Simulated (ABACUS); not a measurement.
# ScGe under changes of volume

One of the cells (19.113 Å³/atom); the others are scaled copies at fixed shape and fractional positions:

```xyz
4
Lattice="2.0048 -5.0508 0.0000 2.0048 5.0508 0.0000 0.0000 0.0000 3.7750" Properties=species:S:1:pos:R:3 pbc="T T T"
Ge    2.0048    0.9042    2.8312
Ge    2.0048   -0.9042    0.9437
Sc    2.0048    3.6670    2.8312
Sc    2.0048   -3.6670    0.9437
```

The cell comes from a database or a generator and needn't be the stable form of this composition.

```yaml
Program: ABACUS 3.10.1
Functional: PBE
Potentials_or_basis: PseudoDojo NC SR 0.4.1 PBE standard
Cutoff: 1075 eV
Density_cutoff: 4299 eV
Basis: plane waves
k_mesh: 7 × 7 × 7
Occupations: fermi-dirac, width 0.05 eV
Spin: no spin polarisation
```

```tsv
volume (Å³/atom)	energy over the lowest point (meV/atom)	pressure (GPa)	largest force (eV/Å)
17.966	30.22	7.7	0.102
18.348	14.87	5.2	0.096
18.731	5.07	3.0	0.091
19.113	?	?	?
19.495	0.00	-0.8	0.084
19.877	3.78	-2.4	0.082
20.260	11.22	-3.9	0.081
```

**Question.** What does the run at 19.113 Å³/atom give?

**Answer.** Energy over the lowest point 0.28 meV/atom; pressure 1.0 GPa; largest force 0.087 eV/Å.

Worked out: A Birch-Murnaghan fit of order 3 (a polynomial in V^(-2/3)) to the other rows has its minimum at 19.33 Å³/atom with B0 = V·E''(V) = 90 GPa and B' = 4.3 at fixed shape and positions, which overstates the stiffness. It gives 0.29 meV/atom at 19.113 Å³/atom, against the run's 0.28, and -dE/dV = 1.0 GPa, against 1.0.

Energies are extrapolated to zero smearing.

Caveats: there are fewer bands than atomic start orbitals, so a level may be missed at k points of high symmetry.

Cost: 7 timed runs behind this (PBE equation of state; inputs of 4 atoms) took 37 to 41 s of wall time each (median 39 s), on 4 MPI ranks of AMD EPYC 9R45 (Zen 5). Launch command: `OMP_NUM_THREADS=1 mpirun -np 4 abacus > log`. The hosts were shared with other jobs.
